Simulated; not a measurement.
# CrTe2 (P-3m1): a series of runs

Runs on CrTe2. Level: PBEsol+U. Tasks: band structure.

All numbers are computed with an electronic-structure code; they aren't measurements. Logs are shortened: lines on timing, memory, paths and dates and some standing lists are left out, and cuts for length are marked.

## 1. The structure

It takes space group P-3m1 (No. 164, trigonal). The conventional cell has a = 3.863 Å, b = 3.863 Å, c = 6.200 Å, α = 90.00°, β = 90.00°, γ = 120.00°. Around Te (site symmetry 3m) lie 3 Cr at 2.71 Å. Cr (site symmetry -3m) has 6 Te at 2.71 Å as nearest neighbours.

The cell is a database's computed one.

## 2. Band structure, PBEsol+U, collinear spin, ferromagnetic start

Input file input.yaml:

```yaml
crystal:
  lattice:
    - [3.8632595901, 0.0, 0.0]
    - [-1.9316297951, 3.3456809465, 0.0]
    - [0.0, 0.0, 6.1995532122]
  atoms:
    - { symbol: Te, position: [0.6666666667, 0.3333333333, 0.74787547] }
    - { symbol: Te, position: [0.3333333333, 0.6666666667, 0.25212453] }
    - { symbol: Cr, position: [0.0, 0.0, 0.5], spin: 3.0 }
hamiltonian:
  xc: pbesol
  pseudopotentials: { kind: paw }
  hubbard: { sites: [{ species: Cr, l: d, u_eff: 5.0 }] }
magnetization:
  spin_polarized: true
kpoints:
  mp_grid: { grid: [8, 8, 5] }
  band_path:
    path:
      - [[0.0, 0.0, 0.0], [0.5, 0.0, 0.0], [0.3333333333, 0.3333333333, 0.0], [0.0, 0.0, 0.0], [0.0, 0.0, 0.5], [0.5, 0.0, 0.5], [0.3333333333, 0.3333333333, 0.5], [0.0, 0.0, 0.5]]
      - [[0.5, 0.0, 0.5], [0.5, 0.0, 0.0]]
      - [[0.3333333333, 0.3333333333, 0.0], [0.3333333333, 0.3333333333, 0.5]]
    npoints: 14
scf:
  occupations: { method: fermi_dirac, width: 0.05 }
  n_extra_bands: 7
output:
  forces: true
  stress: true
  eigenvalues: true
  fatbands: false
```

Potentials or basis: built-in PAW.

Command:

```console
$ dft run input.yaml --threads 2 --pin off --max-ram 5632MiB --backend cpu --events-out ev --progress --plain --runs-dir out
```

Log:

```text
Warning: RAYON_NUM_THREADS=2 ignored (pool sized by the plan → 2); use --threads N
Te: projections on atomic orbitals take those of the free atom [Kr] 4d10 5s2 5p4, of charge +0.00 (hamiltonian.pseudopotentials.projection_atoms); the dataset's partial waves leave at most 7.8e-6 of an orbital's norm unspanned inside its sphere
Cr: projections on atomic orbitals take those of the free atom [Ne] 3s2 3p6 3d5 4s1, of charge +0.00 (hamiltonian.pseudopotentials.projection_atoms); the dataset's partial waves leave at most 7.0e-7 of an orbital's norm unspanned inside its sphere
scf.n_extra_bands = 7 over 23 filled bands (N_el = 46.0): the run solves 30 bands
Engine: dft, aarch64-unknown-linux-gnu
Pseudopotentials: kind: paw
Pseudopotential: Te, paw, valence charge 16, recommended cutoff 420 eV (normal), Te.paw
Pseudopotential: Cr, paw, valence charge 14, recommended cutoff 420 eV (normal), Cr.paw
Functional definition: PBEsol
  exchange = pbesol_x
  correlation = pbesol_c
Crystal: 3 atoms, lattice volume = 80.131 Å³
Basis set: ecut = 420 eV, 1557 PW (Γ), exchange–correlation on 54×54×90 points (8 copies of the dense FFT grid, shifted against one another)
Bands: 30, of which v1, the nominal top of the filled ones, is band 23 counted from 1 (22 counted from 0)
Symmetry: 12 space group operations
Space group: P-3m1 (ITA 164), of the structure as read, at distance tolerance 4.3e-5 Å
Magnetic group: BNS 164.85 (UNI 1315), of the structure as read, at distance tolerance 4.3e-5 Å
k-points: 40 of 320
Non-local potential: Te, projectors of the file, l = 0: 2, l = 1: 2, l = 2: 2, l = 3: 2
Non-local potential: Cr, projectors of the file, l = 0: 3, l = 1: 2, l = 2: 3, l = 3: 1
PAW form: soft (Blöchl's): semilocal exchange-correlation on the pseudo side does not see the compensation charge
PAW frozen core: Te, regenerated for the run's functional, and the local potential with it (the file was generated under x = pbe(κ = 0.804, μ = 0.2195149727645171), c = pbe(β = 0.06672455060314922))
PAW frozen core: Cr, regenerated for the run's functional, and the local potential with it (the file was generated under x = pbe(κ = 0.804, μ = 0.2195149727645171), c = pbe(β = 0.06672455060314922))
PAW one-centre angular grid: Te, 590 points (default); XC on 64 Gauss nodes
PAW one-centre angular grid: Cr, 590 points (default); XC on 64 Gauss nodes
Initial density: superposition of atomic densities (chi_scale 0.1, normalization cell)
Starting moments: Σ|m| = 3 μB on 1 of 3 sites
Initial wavefunctions: pseudopotential atomic-orbital guess
Functional: x = pbesol(κ = 0.804, μ = 0.12345679012345678), c = pbesol(β = 0.046)
SCF iter   1: F=—  HF=-17149.700716 eV  |F-HF|=—  |Δ(HF+E_count)|=         —  Δρ=5.42e-2 (↑5.42e-2 ↓3.40e-2)  dr2=6.20e0  dr2_m=2.99e-1  M=2.557 μB ∫|m|=3.833 μB  β_m=1.00  ethr=3.10e-3  ⟨swp⟩=6.5  Hψ=10356  notcnv=0
preconditioner: auto → Kerker (q_TF=auto, 2.487 Å⁻¹)  [metal: Δε(μ)=0.003 eV  Ē_g=8.787 eV  σ=0.050 eV  W_gap=0.02  n_scr=22 (ndim 8)  ℏωp=17.6 eV  f_vac=0.011  D(μ)=2.05/eV (n_scr^D=22)]
spin=Collinear: Kerker preconditioning applied to the charge; magnetization (m = ρ↑ − ρ↓) channel mixes plain (no charge-response kernel on spin).
SCF iter   2: F=—  HF=-17149.548607 eV  |F-HF|=—  |Δ(HF+E_count)|=   1.52e-1  Δρ=2.55e-2 (↑2.17e-2 ↓2.55e-2)  dr2=3.12e-1  dr2_m=3.53e-1  M=2.834 μB ∫|m|=4.569 μB  β_m=1.00  ethr=3.10e-3  ⟨swp⟩=3.0  Hψ=5552  notcnv=0  defer=121
[... 35 lines left out ...]
SCF iter   6: F=-17149.768283 eV  HF=-17149.768283 eV  |F-HF|=6.26e-10  |Δ(HF+E_count)|=  7.28e-12  Δρ=5.40e-7 (↑5.29e-7 ↓5.40e-7)  dr2=6.04e-10  dr2_m=2.15e-11  M=2.850 μB ∫|m|=4.878 μB  ethr=1.31e-12  ⟨swp⟩=1.0  Hψ=17956  notcnv=0
SCF 3 converged in 6 iterations: F = -17149.768283 eV  dr2 = 6.04e-10
an SCF from another whole filling of 1 corrected shell (1 electron), with 8 of the crystal's symmetry operations given up (93 k-points in place of 40), reached no lower state that the run goes on to. This is no proof of a minimum. Whole fillings of corrected shells: 2 of 2 tried, 0 with no close
NSCF: frozen V_eff on 129 k-points
SCF converged after 13 iterations
Magnetization: 2.8505 μB (24.4252 up, 21.5748 down)
Absolute magnetization: 4.8827 μB (∫|ρ↑−ρ↓|, with the PAW one-centre terms)
Spin contamination: 0.7849 ħ² per cell (⟨S²⟩ above its minimum at these occupations)
Per-site moments (μB) at R_I (Å): [(-0.2987155054789166, 1.1172906906691162), (-0.2987155054789166, 1.1172906906691162), (3.5480656036147433, 1.1172906906691162)]
Free energy (F): -17149.768283 eV
Harris-Foulkes:  -17149.768283 eV  (|F-HF|=2.70e-9)
Internal energy: -17149.754270 eV  (E = F + TS)
E sigma→0 (E₀):  -17149.761277 eV
Entropy (-TS):   -0.014012 eV (-4.671 meV/atom)
Fermi energy:    9.444816 eV
--- Per-component energies (eV) ---
  E_band       = -756.130909
  E_kinetic    = 705.234705
  E_local      = -4521.064159  (includes V_loc(G=0)·N_el)
  E_nonlocal   = -528.895548
  E_hartree    = 2493.785934
  E_xc         = -384.129935
  E_vxc        = -384.246090  (∫ρ·V_xc dr)
  E_hubbard    = 2.164907  (on-site DFT+U / exact-exchange correction)
  E_vhub       = -7.990676  (the Hubbard potential's part of the band-sum identity)
  E_paw        = -10341.848659  (= ΣΔE_a)
  E_vpaw       = -1006.742753  (= ΣTr[D̂ρ^β])
  E_aug_tail   = -0.000049  (compensation charges beyond the density's cutoff)
  E_ewald      = -4575.911095
  E_core_change = 0.909630  (= ΣΔE_core)
  E_smearing   = -0.014012  (= −TS)
  E_closure    = 0.000000  (closes the sum)
  Σ components = -17149.768283   (vs F -17149.768283, Δ=0.00e0)
--- Forces (eV/Å), atoms counted from 1 ---
  atom   1  Te     0.00000000     0.00000000     0.46862015
  atom   2  Te    -0.00000000     0.00000000    -0.46862015
  atom   3  Cr     0.00000000     0.00000000     0.00000000
  max |Σ_I F_I| component: 5.55e-17 eV/Å
--- Stress (GPa, compression-positive) ---
        2.434122       0.000000       0.000000
        0.000000       2.434122       0.000000
        0.000000       0.000000       0.968072
  P = ⅓ Tr σ = 1.9454 GPa (19.454 kbar)
--- Band table (eV; the first three rows and the last of 80) ---
  k-point 0 ↑: bands = ["-62.4263", "-33.9439", "-33.9251", "-33.9251", "-26.7051", "-26.7051", "-26.6984", "-26.6984", "-26.6917", "-26.6917", "-26.6911", "-26.6877", "-26.6868", "-26.6868", "-2.6197", "-0.7510", "4.0237", "5.6672", "5.6672", "6.7012", "6.7012", "7.0592", "10.6948", "10.6948", "11.0463", "11.8274", "11.8274", "14.3820", "15.4688", "16.8162"]
  k-point 1 ↑: bands = ["-62.4264", "-33.9439", "-33.9251", "-33.9251", "-26.7045", "-26.7045", "-26.6989", "-26.6989", "-26.6918", "-26.6918", "-26.6909", "-26.6880", "-26.6868", "-26.6868", "-2.5196", "-0.9772", "4.3567", "5.6724", "5.6724", "6.7009", "6.7009", "7.1645", "10.2617", "10.5900", "10.5900", "11.9739", "11.9739", "14.4915", "16.0260", "16.6855"]
  k-point 2 ↑: bands = ["-62.4265", "-33.9439", "-33.9251", "-33.9251", "-26.7029", "-26.7029", "-26.7002", "-26.7002", "-26.6921", "-26.6921", "-26.6904", "-26.6885", "-26.6868", "-26.6868", "-2.2844", "-1.3915", "4.9134", "5.6810", "5.6810", "6.7005", "6.7005", "7.6088", "8.8781", "10.4528", "10.4528", "12.1848", "12.1848", "14.7287", "16.3763", "16.4810"]
  k-point 39 ↓: bands = ["-58.8187", "-30.3973", "-30.3624", "-30.3607", "-26.7732", "-26.7707", "-26.7686", "-26.7670", "-26.7639", "-26.7629", "-26.7626", "-26.7609", "-26.7559", "-26.7554", "-0.8341", "-0.7456", "5.4365", "5.7185", "6.4147", "7.0515", "8.8127", "9.0275", "13.6721", "13.9866", "14.2608", "14.2779", "14.6445", "15.6769", "16.3202", "16.7582"]
Occupation matrices written to <dir>
```

bands.tsv:

```text
[... 151 lines left out ...]
```

occupation_matrices:

```text
# The occupation matrices of the corrected shells as a run of the program 0.0.0 ended. An entry of
# hamiltonian.hubbard.sites starts from them by `starting_ns: <path of this file>`, where that key's refused
# combinations let it.
# Free energy -17149.768283 eV.
# projection_atom_Te: [Kr] 4d10 5s2 5p4
[... 25 lines left out ...]
    matrix:
      - [0.04197676644873224, 8.673617379884035e-19, -3.903127820947816e-18, 7.37257477290143e-18, -2.168404344971009e-18]
      - [1.734723475976807e-18, 0.13834000951416253, -2.8189256484623115e-18, 1.539541009867168e-12, -0.06867765510443553]
      - [-4.9873299934333204e-18, -1.5178830414797062e-18, 0.13834000951416256, -0.06867765510443555, -1.5395401696104843e-12]
      - [6.938893903907228e-18, 1.5395434222170018e-12, -0.06867765510443555, 0.09238194533137302, -5.204170427930421e-18]
      - [-1.734723475976807e-18, -0.06867765510443553, -1.5395419043339603e-12, -5.204170427930421e-18, 0.09238194533137303]
```

Run time: 2.1 min. Hardware: 2 threads of Arm Neoverse V2, shared host; peak memory 1.3 GiB.

Results:

| Item | Value |
| --- | --- |
| Free energy | -17149.7683 eV |
| Pressure | 1.9 GPa |
| Largest force | 0.469 eV/Å |
| Band gap on the k mesh | none (metal or under the smearing width) |
| Net moment | 2.85 μB per cell |
| Absolute moment | 4.88 μB per cell |
| Site moments | Te -0.30; Cr +3.55 μB |

Forces in eV/Å, atoms in the order of the input:
```
Te   0.000  0.000  0.469
Te   0.000  0.000 -0.469
Cr   0.000  0.000  0.000
```

Stress tensor (GPa, compression positive):
```
2.43 0.00 0.00
0.00 2.43 0.00
0.00 0.00 0.97
```

Levels at the corners of the path, in eV from the Fermi level:
Spin up:
```tsv
point	band 23	band 24	band 25	band 26	band 27	band 28
Γ	1.25	1.25	1.60	2.38	2.38	4.94
M	-2.20	-1.69	-1.14	1.13	2.54	4.89
K	-1.85	-1.10	-1.10	0.55	0.55	4.03
Γ	1.25	1.25	1.60	2.38	2.38	4.94
A	-0.98	0.99	0.99	2.77	2.77	5.34
L	-2.25	-0.73	-0.41	1.73	2.04	4.54
H	-2.41	-1.88	-1.88	2.09	2.09	6.12
A	-0.98	0.99	0.99	2.77	2.77	5.34
L	-2.25	-0.73	-0.41	1.73	2.04	4.54
M	-2.20	-1.69	-1.14	1.13	2.54	4.89
K	-1.85	-1.10	-1.10	0.55	0.55	4.03
H	-2.41	-1.88	-1.88	2.09	2.09	6.12
```
Spin down:
```
point  band 18  band 19  band 20  band 21  band 22  band 23  band 24  band 25  band 26  band 27
    Γ    -0.63    -0.63     0.99     0.99     1.28     4.09     4.09     4.30     5.03     5.14
    M    -3.26    -2.39    -1.29    -1.26    -0.49     3.17     4.19     4.78     5.27     5.66
    K    -2.91    -2.91    -1.91    -1.69    -1.69     3.82     4.40     4.40     5.13     5.13
    Γ    -0.63    -0.63     0.99     0.99     1.28     4.09     4.09     4.30     5.03     5.14
    A    -1.86    -0.47    -0.47     0.69     0.69     4.12     4.12     4.45     5.45     5.45
    L    -4.22    -1.06    -0.98    -0.83    -0.55     3.42     4.51     4.58     4.90     5.37
    H    -3.68    -3.45    -2.79    -0.40    -0.40     4.56     4.64     4.64     4.91     4.91
    A    -1.86    -0.47    -0.47     0.69     0.69     4.12     4.12     4.45     5.45     5.45
    L    -4.22    -1.06    -0.98    -0.83    -0.55     3.42     4.51     4.58     4.90     5.37
    M    -3.26    -2.39    -1.29    -1.26    -0.49     3.17     4.19     4.78     5.27     5.66
    K    -2.91    -2.91    -1.91    -1.69    -1.69     3.82     4.40     4.40     5.13     5.13
    H    -3.68    -3.45    -2.79    -0.40    -0.40     4.56     4.64     4.64     4.91     4.91
```

Eigenvalues of the final occupation matrices:
| site | spin | trace | eigenvalues |
| --- | --- | --- | --- |
| site 1 | 1 | 4.42 | 0.74 0.74 0.98 0.98 0.98 |
| site 1 | 2 | 0.50 | 0.04 0.04 0.04 0.19 0.19 |

Caveat: the magnetic or orbital state may not be the lowest; spin-orbit coupling is left out, which moves the levels of the heavy elements; this functional lacks dispersion, which binds the layers, so the pressure and a relaxed spacing across them are unreliable; a cell with one magnetic atom can't hold antiferromagnetic order, which such compounds often take; the PAW data sets come from PBE, with cores solved anew for the run's functional, which leaves a small shift of forces and pressure; the U is typed as a test and isn't derived for this compound. The state reached can hang on the start; a lower one may exist.

## 3. Band structure, PBEsol+U, collinear spin, ferromagnetic start

Changes to input.yaml since step 2:

```diff
@@ -12,3 +12,3 @@
   pseudopotentials: { kind: paw }
-  hubbard: { sites: [{ species: Cr, l: d, u_eff: 5.0 }] }
+  hubbard: { sites: [{ species: Cr, l: d, u_eff: 6.0 }] }
 magnetization:
```

Potentials or basis: built-in PAW.

Command:

```console
$ dft run input.yaml --threads 2 --pin off --max-ram 5632MiB --backend cpu --events-out ev --progress --plain --runs-dir out
```

It took 13 s on 2 threads of Arm Neoverse V2, shared host; peak memory 0.64 GiB.

The run converged. Its results:

| Item | Value |
| --- | --- |
| Free energy | -17149.3587 eV |
| Pressure | 3.2 GPa |
| Largest force | 0.634 eV/Å |
| Band gap on the k mesh | none (metal or under the smearing width) |
| Net moment | 2.92 μB per cell |
| Absolute moment | 5.09 μB per cell |
| Site moments | Te -0.32; Cr +3.67 μB |

Forces on the atoms (eV/Å):
```
Te   0.000  0.000  0.634
Te   0.000  0.000 -0.634
Cr   0.000  0.000  0.000
```

Stress tensor (GPa, compression positive):
```
3.78 0.00 0.00
0.00 3.78 0.00
0.00 0.00 1.93
```

Levels at the corners of the path, in eV from the Fermi level:
Spin up:
| point | band 23 | band 24 | band 25 | band 26 | band 27 | band 28 |
| --- | --- | --- | --- | --- | --- | --- |
| Γ | 1.24 | 1.24 | 1.60 | 2.32 | 2.32 | 4.93 |
| M | -2.21 | -1.88 | -1.15 | 1.03 | 2.47 | 4.88 |
| K | -1.86 | -1.19 | -1.19 | 0.41 | 0.41 | 4.03 |
| Γ | 1.24 | 1.24 | 1.60 | 2.32 | 2.32 | 4.93 |
| A | -1.07 | 0.98 | 0.98 | 2.71 | 2.71 | 5.32 |
| L | -2.50 | -0.74 | -0.41 | 1.65 | 1.94 | 4.54 |
| H | -2.68 | -2.04 | -2.04 | 2.01 | 2.01 | 6.11 |
| A | -1.07 | 0.98 | 0.98 | 2.71 | 2.71 | 5.32 |
| L | -2.50 | -0.74 | -0.41 | 1.65 | 1.94 | 4.54 |
| M | -2.21 | -1.88 | -1.15 | 1.03 | 2.47 | 4.88 |
| K | -1.86 | -1.19 | -1.19 | 0.41 | 0.41 | 4.03 |
| H | -2.68 | -2.04 | -2.04 | 2.01 | 2.01 | 6.11 |
Spin down:
```tsv
point	band 19	band 20	band 21	band 22	band 23	band 24	band 25	band 26
Γ	-0.50	0.97	0.97	1.25	4.67	4.67	4.81	5.02
M	-2.41	-1.31	-1.21	-0.36	3.47	4.59	5.37	5.86
K	-2.88	-1.92	-1.68	-1.68	3.98	4.95	4.95	5.71
Γ	-0.50	0.97	0.97	1.25	4.67	4.67	4.81	5.02
A	-0.32	-0.32	0.67	0.67	4.68	4.68	4.88	5.54
L	-0.99	-0.89	-0.84	-0.57	3.85	4.79	4.88	5.07
H	-3.45	-2.81	-0.32	-0.32	4.99	4.99	5.09	5.46
A	-0.32	-0.32	0.67	0.67	4.68	4.68	4.88	5.54
L	-0.99	-0.89	-0.84	-0.57	3.85	4.79	4.88	5.07
M	-2.41	-1.31	-1.21	-0.36	3.47	4.59	5.37	5.86
K	-2.88	-1.92	-1.68	-1.68	3.98	4.95	4.95	5.71
H	-3.45	-2.81	-0.32	-0.32	4.99	4.99	5.09	5.46
```

Eigenvalues of the final occupation matrices:
| site | spin | trace | eigenvalues |
| --- | --- | --- | --- |
| site 1 | 1 | 4.49 | 0.77 0.77 0.98 0.98 0.98 |
| site 1 | 2 | 0.43 | 0.04 0.04 0.04 0.16 0.16 |

Caveat: the magnetic or orbital state may not be the lowest; spin-orbit coupling is left out, which moves the levels of the heavy elements; this functional lacks dispersion, which binds the layers, so the pressure and a relaxed spacing across them are unreliable; a cell with one magnetic atom can't hold antiferromagnetic order, which such compounds often take; the PAW data sets come from PBE, with cores solved anew for the run's functional, which leaves a small shift of forces and pressure; the U is typed as a test and isn't derived for this compound. The state reached can hang on the start; a lower one may exist.

(Part 1 of 2 ends here.)
